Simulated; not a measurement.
**ZnO (P6_3mc), random displacements**

Computed with DFT PBE, scalar-relativistic, plane waves, PAW. Cutoff 420 eV, Γ-centred 12×12×6 k-points, Gaussian smearing of 0.05 eV. No spin polarisation. Energies are free energies at this smearing, counted from the undisturbed cell; pressure is positive in compression.

Reference structure (as given, not relaxed at this level):

```yaml
crystal:
  lattice:
    - [3.24940, 0.00000, 0.00000]
    - [-1.62470, 2.81406, 0.00000]
    - [0.00000, 0.00000, 5.20380]
  atoms:
    - { symbol: Zn, position: [0.33333, 0.66667, 0.00000] }
    - { symbol: Zn, position: [0.66667, 0.33333, 0.50000] }
    - { symbol: O, position: [0.33333, 0.66667, 0.38210] }
    - { symbol: O, position: [0.66667, 0.33333, 0.88210] }
```

The atoms are displaced (Å, in the unstrained cell):

```csv
atom,ux,uy,uz
Zn1,0.024,-0.352,-0.346
Zn2,-0.324,0.144,-0.249
O3,0.168,0.298,0.079
O4,0.132,-0.091,0.516
```

Strain (Voigt, engineering shear): (-0.0053, 0.0144, 0.0916, 0.0074, -0.1141, 0.0241).

Task: What are the energy change, the stress and the forces?

Result: ΔE = 643.1 meV/atom; stress (xx, yy, zz, yz, xz, xy; compression positive) (36.29, 20.43, 1.94, -7.50, 3.62, -17.67) GPa; gap on the mesh 1.18 eV.
```
atom Fx (eV/Å) Fy Fz
 Zn1       1.87   1.97   0.14
 Zn2       6.12  -5.91   0.56
  O3      -5.96   5.58  -0.09
  O4      -2.02  -1.65  -0.61
```

Cost: 1 run of about 0.23 core-minutes, on AMD EPYC 9R45 (Zen 5) (shared hosts).